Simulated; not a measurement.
# Bands of RbBiS$_{2}$

```xyz
4
Lattice="2.0777 1.1996 7.7139 -2.0777 1.1996 7.7139 0.0000 -2.3992 7.7139" Properties=species:S:1:pos:R:3 pbc="T T T"
Rb    0.0000    0.0000   11.5708
Bi    0.0000    0.0000    0.0000
S     0.0000    0.0000   16.9824
S     0.0000    0.0000    6.1591
```

Atoms are numbered in the order listed.

The cell is the one relaxed in the Materials Project (mp-30041), not relaxed further here; entries there can be hypothetical.

No spin–orbit coupling, which matters for the heavy atoms here.

Level of theory: DFT, PBEsol, all-electron LAPW, scalar-relativistic.

Sampling and basis: a Γ-centred 8×8×8 k mesh, Fermi–Dirac smearing of 0.03 eV, basis error target 1 meV/atom, no spin polarisation.

Points in fractions of the reciprocal vectors of this cell: Γ (0, 0, 0), T (0.5, 0.5, 0.5), H2 (0.817, 0.183, 0.5), H0 (0.5, -0.183, 0.183), L (0.5, 0, 0), S0 (0.341, -0.341, 0), S2 (0.659, 0, 0.341), F (0.5, 0, 0.5). The path joins them by straight lines in the order Γ–T–H2–H0–L–Γ–S0–S2–F; legs that retrace an earlier one aren't tabulated. Energies are in eV from the top of the valence band.

**Question.** Is there a gap, and where are the band edges?

**Answer.** 1.29 eV, indirect from the line T (0.5, 0.5, 0.5)–H2 (0.817, 0.183, 0.5) to T (0.5, 0.5, 0.5).

**Question.** List the levels between -5 and 5 eV at the symmetry points.

**Answer.** 
Γ: -1.21 (×2), -1.07, -0.85, -0.76 (×2), 1.47, 3.00 (×2), 4.13
T: -1.52, -1.26 (×2), -0.67 (×2), -0.39, 1.29, 2.84 (×2), 4.20
H2: -3.38, -3.29, -3.00, -0.96, -0.92, -0.03, 3.71, 4.00, 4.35
H0: -3.38, -3.29, -3.00, -0.96, -0.92, -0.03, 3.71, 4.00, 4.35
L: -3.94, -2.54, -2.40, -0.82, -0.67, -0.46, 2.56, 3.89, 4.21, 4.65
S0: -3.37, -3.27, -3.02, -1.02, -0.89, -0.04, 3.76, 3.99, 4.39
S2: -3.37, -3.27, -3.02, -1.02, -0.89, -0.04, 3.76, 3.99, 4.39
F: -3.77, -2.47, -2.12, -1.09, -0.88, -0.80, 2.78, 3.78, 4.13, 4.52

Kohn–Sham gaps of semilocal functionals usually fall short of measured ones.

Run time: the run behind this (4 atoms in its input) took 49 s of wall time on one thread of Intel Xeon 6975P-C (Granite Rapids). The command was `dft run input.yaml --threads 1 --pin off --max-ram 4096MiB --backend cpu --events-out ev --progress --plain --runs-dir out`. The host was shared with other jobs. The program was a development build.
